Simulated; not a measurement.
**GeSe with one N guest: a line through an energy map**

How does the energy of GeSe with one N guest (9 atoms in the cell) vary with place of N9 along a2, at place of N9 along a1 = 0.167?

Method: DFT PBE, scalar-relativistic, plane waves, PAW.

2 further runs of the same task are left out: 2 set aside as unsound or not needed.

### 1 The system as given

The structure is cubic, space group Fm-3m (No. 225). The conventional cell has a = 5.664 Å, b = 5.664 Å, c = 5.664 Å, α = 90.00°, β = 90.00°, γ = 90.00°. Ge (site symmetry m-3m) has 6 Se at 2.83 Å as nearest neighbours. Around Se (site symmetry m-3m) lie 6 Ge at 2.83 Å.

Coordinates:

```cif
data_structure
_symmetry_space_group_name_H-M 'Fm-3m'
_symmetry_Int_Tables_number 225
_cell_length_a 5.6638
_cell_length_b 5.6638
_cell_length_c 5.6638
_cell_angle_alpha 90.000
_cell_angle_beta 90.000
_cell_angle_gamma 90.000
_cell_volume 181.69
loop_
_atom_site_label
_atom_site_type_symbol
_atom_site_symmetry_multiplicity
_atom_site_Wyckoff_symbol
_atom_site_fract_x
_atom_site_fract_y
_atom_site_fract_z
_atom_site_occupancy
Ge1 Ge 4 a 0.00000 0.00000 0.00000 1
Se1 Se 4 b 0.50000 0.00000 0.00000 1
```

It goes back to an entry of the Materials Project, which need not be the stable form.

It is the result of an earlier relaxation at this level (volume 22.71 Å³/atom; gap on the mesh: 0.05 eV).

### 2 The scan

Atoms count from 1 in the order of the input.

A guest moved over a lattice plane through the rigid host; the plane is (0 1 1) of the conventional cell, half-way across the widest gap between atomic layers, origin above Ge1.

- place of N9 along a1: 12 values from 0.000 to 0.917, periodic
- place of N9 along a2: 12 values from 0.000 to 0.917, periodic

Nothing else is relaxed (host rigid, guest held in the plane). Points are written as (first, second).

The two vectors of the plane (Å): (5.664, 0.000, 0.000); (0.000, 2.832, -2.832).

### 3 Point (2/12, 0/12) of the map's two axes

input.yaml

```yaml
crystal:
  lattice:
    - [5.6637800858, 0.0, 0.0]
    - [0.0, -5.6637800858, 0.0]
    - [0.0, 0.0, -5.6637800858]
  atoms:
    - { symbol: Ge, position: [0.0, 1.0, 1.0] }
    - { symbol: Ge, position: [0.5, 0.5, 1.0] }
    - { symbol: Ge, position: [0.5, 1.0, 0.5] }
    - { symbol: Ge, position: [0.0, 0.5, 0.5] }
    - { symbol: Se, position: [0.5, 0.0, 0.0] }
    - { symbol: Se, position: [0.0, 0.5, 0.0] }
    - { symbol: Se, position: [0.0, 0.0, 0.5] }
    - { symbol: Se, position: [0.5, 0.5, 0.5] }
    - { symbol: "N", position: [0.1666666667, 0.875, 0.875] }
basis:
  ecutwfc: 420
kpoints:
  mp_grid: { grid: [6, 6, 6] }
hamiltonian:
  xc: pbe
  pseudopotentials: { kind: paw, paw: { folder: soft_1 } }
scf:
  occupations: { method: gaussian, width: 0.15 }
output:
  forces: true
  stress: true
  eigenvalues: true
  write_density: true
  write_potential: true
  elf: true
  volumetric_format: npy
```

On the command line:

```sh
dft run input.yaml --threads 4 --pin off --max-ram 8192MiB --backend cpu --events-out ev --progress --plain --runs-dir out
```

Log (excerpt; [...] marks lines left out):

```text
Warning: RAYON_NUM_THREADS=4 ignored (pool sized by the plan → 4); use --threads N
[...]
Pseudopotentials: kind: paw
Pseudopotential: Ge, paw, valence charge 14, recommended cutoff 420 eV (normal), <dir>
Pseudopotential: Se, paw, valence charge 16, recommended cutoff 420 eV (normal), <dir>
Pseudopotential: N, paw, valence charge 5, recommended cutoff 420 eV (normal), <dir>
Functional definition: PBE
[...]
Crystal: 9 atoms, lattice volume = 181.685 Å³
Basis set: ecut = 420 eV, 3575 PW (Γ), exchange–correlation on 80×80×80 points (8 copies of the dense FFT grid, shifted against one another)
Bands: 75, of which v1, the nominal top of the filled ones, is band 63 counted from 1 (62 counted from 0)
Symmetry: 2 space group operations
Space group: Cm (ITA 8), of the structure as read, at distance tolerance 5.7e-5 Å
k-points: 68 of 216 (time reversal used)
[...]
SCF iter   1: F=—  HF=-39435.164976 eV  |F-HF|=—  |Δ(HF+E_count)|=         —  Δρ=6.56e-2  dr2=9.18e0  ethr=3.10e-3  ⟨swp⟩=5.5  Hψ=19121  notcnv=0
[...]
SCF iter  12: F=-39432.931874 eV  HF=-39432.931874 eV  |F-HF|=5.99e-9  |Δ(HF+E_count)|=   7.89e-9  Δρ=3.44e-6  dr2=2.38e-8  ethr=7.76e-11  ⟨swp⟩=8.0  Hψ=33750  notcnv=0
[...]
SCF converged after 12 iterations
Free energy (F): -39432.931874 eV
[...]
E sigma→0 (E₀):  -39432.915958 eV
Entropy (-TS):   -0.031834 eV (-3.537 meV/atom)
Fermi energy:    9.591905 eV
[...]
--- Forces (eV/Å), atoms counted from 1 ---
  atom   1  Ge   -23.15731147   -17.49246977   -17.49246977
  atom   2  Ge     0.06280169     0.05846780    -0.05997768
  atom   3  Ge     0.06280169    -0.05997768     0.05846780
  atom   4  Ge    -0.06721364     0.00656906     0.00656906
  atom   5  Se     1.77454338     0.21169619     0.21169619
  atom   6  Se    -0.26342700     2.28595819    -0.11739688
  atom   7  Se    -0.26342700    -0.11739688     2.28595819
  atom   8  Se     0.05223936     0.04569046     0.04569046
[...]
--- Stress (GPa, compression-positive) ---
       21.371349      11.813701      11.813701
       11.813701      14.005500       7.954969
       11.813701       7.954969      14.005500
  P = ⅓ Tr σ = 16.4608 GPa (164.608 kbar)
--- Band table (eV; the first three rows and the last of 68) ---
[...]
```

It took 39 s on 4 threads of Arm Neoverse V2, shared host; peak memory 1 GiB.

Axes a, b and c in the maps are those of this run's conventional cell (a, b, c = 8.010, 8.010, 5.664 Å).

Density in a lattice plane of the grid's cell (edges 8.01 and 5.66 Å, at 0.000 of the third edge), which holds Ge and Se and N.

Ten even steps from '0' (0.03 e/Å³) to '9' (57.94 e/Å³):
```
100000000000100000000000
000000000000000000000000
000000000000000000000000
000000000000000000000000
000000000000000000000000
100000000000100000000000
930000000003930000000003
100000000000100000000000
000000000000000000000000
000000000000000000000000
000000000000000000000000
000000000000000000000000
100000000000100000000000
830000000003830000000003
```
Columns run along the first of these edges and rows up along the second, over one cell in 24 and 14 even steps from the bottom left corner. Atoms in the plane (fractional): Ge at (0.00, 0.00), Ge at (0.50, 0.00), Se at (0.00, 0.50), Se at (0.50, 0.50), N at (0.88, 0.17).

ELF in the same plane.

Ten even steps from '0' (0.02) to '9' (0.90):
```
125631002453235420001342
566520001345554310001345
665200000134443100000245
653100000256765200000256
776420003688888630003688
357741015886468851015886
038861016872027861014873
368851015886468751002575
778630003688888620012346
333200000256765200489875
521000000134442101798467
543210001345554200696168
124431002453235410278884
923541013543934520025642
```
Columns run along the first of these edges and rows up along the second, over one cell in 24 and 14 even steps from the bottom left corner. Atoms in the plane (fractional): Ge at (0.00, 0.00), Ge at (0.50, 0.00), Se at (0.00, 0.50), Se at (0.50, 0.50), N at (0.88, 0.17).

Both are smooth fields of the valence electrons: close to the nuclei they are not physical.

Outside the cores ELF peaks at 0.90 beside N, off the lines to its neighbours, 0.8 Å from N; 0.83 in the shell around Se, 0.8 Å from Se; 0.82 beside Se, off the lines to its neighbours, 0.9 Å from Se.

### 4 Grid point (2/12, 1/12) of the map's two axes

input.yaml: that of step 3 with these lines changed.

```diff
@@ -14,3 +14,3 @@
     - { symbol: Se, position: [0.5, 0.5, 0.5] }
-    - { symbol: "N", position: [0.1666666667, 0.875, 0.875] }
+    - { symbol: "N", position: [0.1666666667, 0.8333333333, 0.9166666667] }
 basis:
```

On the command line:

```sh
dft run input.yaml --threads 4 --pin off --max-ram 8192MiB --backend cpu --events-out ev --progress --plain --runs-dir out
```

Log (excerpt; [...] marks lines left out):

```text
[...]
SCF converged after 12 iterations
Free energy (F): -39434.123081 eV
[...]
E sigma→0 (E₀):  -39434.103650 eV
Entropy (-TS):   -0.038862 eV (-4.318 meV/atom)
Fermi energy:    9.595006 eV
[...]
--- Forces (eV/Å), atoms counted from 1 ---
  atom   1  Ge   -18.21468496   -18.21468496    -9.19294627
  atom   2  Ge     0.12115745     0.12115745    -0.02788472
  atom   3  Ge     0.03863222    -0.06412781     0.03592801
  atom   4  Ge    -0.06412781     0.03863222     0.03592801
  atom   5  Se     1.92917405     0.00823859     0.02951915
  atom   6  Se     0.00823859     1.92917405     0.02951915
  atom   7  Se    -0.28110380    -0.28110380     1.60493441
  atom   8  Se     0.03437886     0.03437886     0.01890460
[...]
--- Stress (GPa, compression-positive) ---
       17.577994      12.225420       5.478547
       12.225420      17.577994       5.478547
        5.478548       5.478548       7.405541
  P = ⅓ Tr σ = 14.1872 GPa (141.872 kbar)
--- Band table (eV; the first three rows and the last of 68) ---
[...]
```

Wall time 35 s (4 threads of Arm Neoverse V2, shared host); peak memory 1 GiB.

Axes a, b and c in the maps are those of this run's conventional cell (a, b, c = 8.010, 8.010, 5.664 Å).

Density in a lattice plane of the grid's cell (edges 8.01 and 5.66 Å, at 0.000 of the third edge), which holds Ge and Se and N.

Ten even steps from ' ' (0.03 e/Å³) to '@' (57.94 e/Å³):
```
..                      ..                      
                                                
                                                
                                                
                                                
..                      ..                      
@@--                  --@@--                  --
..                      ..                      
                                                
                                                
                                                
                                                
..                      ..                      
%%--                  --%%--                  --
```
Columns run along the first of these edges and rows up along the second, over one cell in 24 and 14 even steps from the bottom left corner. Atoms in the plane (fractional): Ge at (0.00, 0.00), Ge at (0.50, 0.00), Se at (0.00, 0.50), Se at (0.50, 0.50), N at (0.17, 0.92).

ELF in the same plane.

Ten even steps from ' ' (0.02) to '@' (0.88):
```
..--##**  **@@++..--++--::--++==::    ..++**++::
--++%%%%##@@@@++  ::==++++++==--..      ::======
::::++%%@@@@%%--  ..::======--..          ..::::
++--....::--..    ::++**##**++--..        ::++**
%%%%##--..      ::**%%%%%%%%%%**--      --##%%@@
==**%%##==..  ..++%%%%**==**%%%%++..  ..++%%%%**
  --##%%**..  ..**%%##--  --##%%**..  ..**%%##::
==**%%%%++..  ..++%%%%**==**%%%%++..  ..++##%%**
%%%%%%**--      --**%%%%%%%%%%**--      --**%%%%
####++::        ..--++**##**++--..      ..--++##
++==::..          ..--======--..          ::====
====------::      --++++++++==--..      ::++**++
..::==##%%##==....==++--::--++==::..  ..++##++::
@@::++@@%%@@%%--..====--@@--==++--..  ::**##==::
```
Columns run along the first of these edges and rows up along the second, over one cell in 24 and 14 even steps from the bottom left corner. Atoms in the plane (fractional): Ge at (0.00, 0.00), Ge at (0.50, 0.00), Se at (0.00, 0.50), Se at (0.50, 0.50), N at (0.17, 0.92).

Both are smooth fields of the valence electrons: close to the nuclei they are not physical.

Outside the cores ELF peaks at 0.90 beside N, off the lines to its neighbours, 0.7 Å from N; 0.83 in the shell around Se, 0.8 Å from Se; 0.65 beside Ge, off the lines to its neighbours, 1.0 Å from Ge.

### 5 The run at (2/12, 2/12) of the map's two axes

input.yaml: that of step 4 with these lines changed.

```diff
@@ -14,3 +14,3 @@
     - { symbol: Se, position: [0.5, 0.5, 0.5] }
-    - { symbol: "N", position: [0.1666666667, 0.8333333333, 0.9166666667] }
+    - { symbol: "N", position: [0.1666666667, 0.7916666667, 0.9583333333] }
 basis:
```

On the command line:

```sh
dft run input.yaml --threads 4 --pin off --max-ram 8192MiB --backend cpu --events-out ev --progress --plain --runs-dir out
```

Log (excerpt; [...] marks lines left out):

```text
[...]
SCF converged after 12 iterations
Free energy (F): -39436.388244 eV
[...]
E sigma→0 (E₀):  -39436.369718 eV
Entropy (-TS):   -0.037053 eV (-4.117 meV/atom)
Fermi energy:    9.512380 eV
[...]
--- Forces (eV/Å), atoms counted from 1 ---
  atom   1  Ge    -8.60604822   -10.83397791    -2.22987512
  atom   2  Ge     0.23640990     0.18868040     0.01493203
  atom   3  Ge     0.03743105    -0.03234805     0.02312157
  atom   4  Ge    -0.09204410     0.18012555     0.09555971
  atom   5  Se     1.94068657    -0.62605853    -0.10608252
  atom   6  Se    -0.22495690     1.48957859    -0.14239274
  atom   7  Se    -0.19248067    -0.37647618     0.67339742
  atom   8  Se    -0.01001074    -0.04400567    -0.00995259
[...]
--- Stress (GPa, compression-positive) ---
       10.269544       5.781518       0.832074
        5.781518      16.016295       1.459314
        0.832074       1.459314       3.401625
  P = ⅓ Tr σ = 9.8958 GPa (98.958 kbar)
--- Band table (eV; the first three rows and the last of 112) ---
[...]
```

It took 56 s on 4 threads of Arm Neoverse V2, shared host; peak memory 1.3 GiB.

### 6 Grid point (2/12, 3/12) of the map's two axes

input.yaml: that of step 5 with these lines changed.

```diff
@@ -14,3 +14,3 @@
     - { symbol: Se, position: [0.5, 0.5, 0.5] }
-    - { symbol: "N", position: [0.1666666667, 0.7916666667, 0.9583333333] }
+    - { symbol: "N", position: [0.1666666667, 0.75, 1.0] }
 basis:
```

On the command line:

```sh
dft run input.yaml --threads 4 --pin off --max-ram 8192MiB --backend cpu --events-out ev --progress --plain --runs-dir out
```

Log (excerpt; [...] marks lines left out):

```text
[...]
SCF converged after 12 iterations
Free energy (F): -39437.516552 eV
[...]
E sigma→0 (E₀):  -39437.496213 eV
Entropy (-TS):   -0.040678 eV (-4.520 meV/atom)
Fermi energy:    9.371117 eV
[...]
--- Forces (eV/Å), atoms counted from 1 ---
  atom   1  Ge    -2.09577963    -3.86180364     0.00000000
  atom   2  Ge     0.31312668    -0.07150068     0.00000000
  atom   3  Ge     0.02925453    -0.00202651     0.00000000
  atom   4  Ge    -0.19619537     0.33025777     0.00000000
  atom   5  Se     1.89190048    -0.98850109     0.00000000
  atom   6  Se    -2.51028542     4.08822654     0.00000000
  atom   7  Se    -0.11855896    -0.25708363     0.00000000
  atom   8  Se    -0.05360673    -0.06624906     0.00000000
[...]
--- Stress (GPa, compression-positive) ---
        7.044337      -2.834739       0.000000
       -2.834739      14.426370       0.000000
        0.000000       0.000000       1.253185
  P = ⅓ Tr σ = 7.5746 GPa (75.746 kbar)
--- Band table (eV; the first three rows and the last of 80) ---
[...]
```

Run time: 39 s. Hardware: 4 threads of Arm Neoverse V2, shared host; peak memory 1.1 GiB.

### 7 Grid point (2/12, 4/12) of the map's two axes

input.yaml: that of step 6 with these lines changed.

```diff
@@ -14,3 +14,3 @@
     - { symbol: Se, position: [0.5, 0.5, 0.5] }
-    - { symbol: "N", position: [0.1666666667, 0.75, 1.0] }
+    - { symbol: "N", position: [0.1666666667, 0.7083333333, 1.0416666667] }
 basis:
@@ -28,5 +28 @@
   eigenvalues: true
-  write_density: true
-  write_potential: true
-  elf: true
-  volumetric_format: npy
```

On the command line:

```sh
dft run input.yaml --threads 4 --pin off --max-ram 8192MiB --backend cpu --events-out ev --progress --plain --runs-dir out
```

Log (excerpt; [...] marks lines left out):

```text
[...]
SCF converged after 12 iterations
Free energy (F): -39436.803202 eV
[...]
E sigma→0 (E₀):  -39436.782027 eV
Entropy (-TS):   -0.042351 eV (-4.706 meV/atom)
Fermi energy:    9.384948 eV
[...]
--- Forces (eV/Å), atoms counted from 1 ---
  atom   1  Ge     0.42647549    -0.92203314    -0.05068352
  atom   2  Ge     0.38130208    -0.56373582    -0.14857691
  atom   3  Ge     0.01745042    -0.00558939    -0.01958147
  atom   4  Ge    -0.26436068     0.36854937    -0.36564865
  atom   5  Se     1.29832616    -1.03748974     0.17957319
  atom   6  Se    -8.51903020    10.41568975     2.34386408
  atom   7  Se    -0.11712222    -0.05981904    -0.27227476
  atom   8  Se    -0.09729938     0.02026792    -0.05329870
[...]
--- Stress (GPa, compression-positive) ---
       11.138581     -10.913419      -1.147751
      -10.913419      16.864887       1.808459
       -1.147751       1.808459       0.554443
  P = ⅓ Tr σ = 9.5193 GPa (95.193 kbar)
--- Band table (eV; the first three rows and the last of 112) ---
[...]
```

Wall time 46 s (4 threads of Arm Neoverse V2, shared host); peak memory 1.3 GiB.

### 8 Changing settings: starting moments, dispersion d4, spin_polarized true, ecutwfc left out

input.yaml

```yaml
crystal:
  lattice:
    - [5.6637800858, 0.0, 0.0]
    - [0.0, -5.6637800858, 0.0]
    - [0.0, 0.0, -5.6637800858]
  atoms:
    - { symbol: Ge, position: [0.0, 1.0, 1.0], spin: 0.2 }
    - { symbol: Ge, position: [0.5, 0.5, 1.0], spin: 0.2 }
    - { symbol: Ge, position: [0.5, 1.0, 0.5], spin: 0.2 }
    - { symbol: Ge, position: [0.0, 0.5, 0.5], spin: 0.2 }
    - { symbol: Se, position: [0.5, 0.0, 0.0], spin: 0.2 }
    - { symbol: Se, position: [0.0, 0.5, 0.0], spin: 0.2 }
    - { symbol: Se, position: [0.0, 0.0, 0.5], spin: 0.2 }
    - { symbol: Se, position: [0.5, 0.5, 0.5], spin: 0.2 }
    - { symbol: "N", position: [0.1666666667, 0.7083333333, 1.0416666667], spin: 0.2 }
kpoints:
  mp_grid: { grid: [6, 6, 6] }
hamiltonian:
  xc: pbe
  pseudopotentials: { kind: paw, paw: { folder: soft_1 } }
  dispersion: d4
scf:
  occupations: { method: gaussian, width: 0.15 }
output:
  forces: true
  eigenvalues: true
  stress: true
magnetization:
  spin_polarized: true
```

On the command line:

```sh
dft run input.yaml --threads 4 --pin off --max-ram 8192MiB --backend cpu --events-out ev --progress --plain --runs-dir out
```

Log (excerpt; [...] marks lines left out):

```text
Warning: RAYON_NUM_THREADS=4 ignored (pool sized by the plan → 4); use --threads N
[...]
Pseudopotentials: kind: paw
Pseudopotential: Ge, paw, valence charge 14, recommended cutoff 420 eV (normal), <dir>
Pseudopotential: Se, paw, valence charge 16, recommended cutoff 420 eV (normal), <dir>
Pseudopotential: N, paw, valence charge 5, recommended cutoff 420 eV (normal), <dir>
Functional definition: PBE
[...]
Crystal: 9 atoms, lattice volume = 181.685 Å³
Basis set: ecut = 420 eV, 3575 PW (Γ), exchange–correlation on 80×80×80 points (8 copies of the dense FFT grid, shifted against one another)
Bands: 77, of which v1, the nominal top of the filled ones, is band 63 counted from 1 (62 counted from 0)
Symmetry: 1 space group operations
Space group: P1 (ITA 1), of the structure as read, at distance tolerance 5.7e-5 Å
Magnetic group: BNS 1.1 (UNI 1), of the structure as read, at distance tolerance 5.7e-5 Å
k-points: 112 of 216 (time reversal used)
[...]
Starting moments: Σ|m| = 1.8 μB on 9 of 9 sites
[...]
WARN: dispersion: an atom stands within reach of a switch of its C6 between two reference coordination numbers of its element: through that C6 alone, e_disp changes by 0.025 eV or more while the distances to its neighbours run over a stretch of 0.05 Å that contains this geometry (sites [...]
WARN: the starting moments were not kept: the SCF closed with an absolute magnetisation of 2.5e-5 μB, where they sum to 1.8 μB in size (9 sites). That is at most 0.1 of that sum. Measured as dr2_m measures the in/out step, that magnetisation stands 8.1e-11 eV from none, at or under the [...]
SCF converged after 16 iterations
Magnetization: -0.0000 μB (62.5000 up, 62.5000 down)
Absolute magnetization: 0.0000 μB (∫|ρ↑−ρ↓|, with the PAW one-centre terms)
Spin contamination: 0.0000 ħ² per cell (⟨S²⟩ above its minimum at these occupations)
[...]
Free energy (F): -39440.128209 eV
[...]
E sigma→0 (E₀):  -39440.107034 eV
Entropy (-TS):   -0.042351 eV (-4.706 meV/atom)
Fermi energy:    9.384936 eV
[...]
--- Forces (eV/Å), atoms counted from 1 ---
  atom   1  Ge     0.42933791    -0.92245600    -0.05177481
  atom   2  Ge     0.39582016    -0.55833775    -0.14804724
  atom   3  Ge     0.01142345     0.00141947    -0.01879170
  atom   4  Ge    -0.26258340     0.36723018    -0.37241760
  atom   5  Se     1.31505660    -1.05000141     0.18026872
  atom   6  Se    -8.51589309    10.41329860     2.34261135
  atom   7  Se    -0.11206487    -0.05544590    -0.27399674
  atom   8  Se    -0.10256748     0.01344138    -0.05357607
[...]
--- Stress (GPa, compression-positive) ---
        9.955265     -10.927601      -1.136482
      -10.927601      15.663539       1.802677
       -1.136482       1.802677      -0.657154
  P = ⅓ Tr σ = 8.3205 GPa (83.205 kbar)
--- Band table (eV; the first three rows and the last of 224) ---
[...]
```

It took 1.8 min on 4 threads of Arm Neoverse V2, shared host; peak memory 2.1 GiB.

```tsv
run	ending	energy change	pressure (GPa)	gap (eV)	force (eV/Å)	cycles	time
step 7	converged	0	9.5	0.00	13.66	12	46 s
variant	converged	-369.4 meV/atom (offset of the dispersion model)	8.3	0.00	13.65	16	1.8 min
```

Changing the spin polarisation and dispersion term moves the energy by -369.4 meV/atom, and the pressure goes from 9.5 to 8.3 GPa. Cost: 16 SCF cycles against 12, 1.8 min against 46 s.

[end of part 1 of 2]
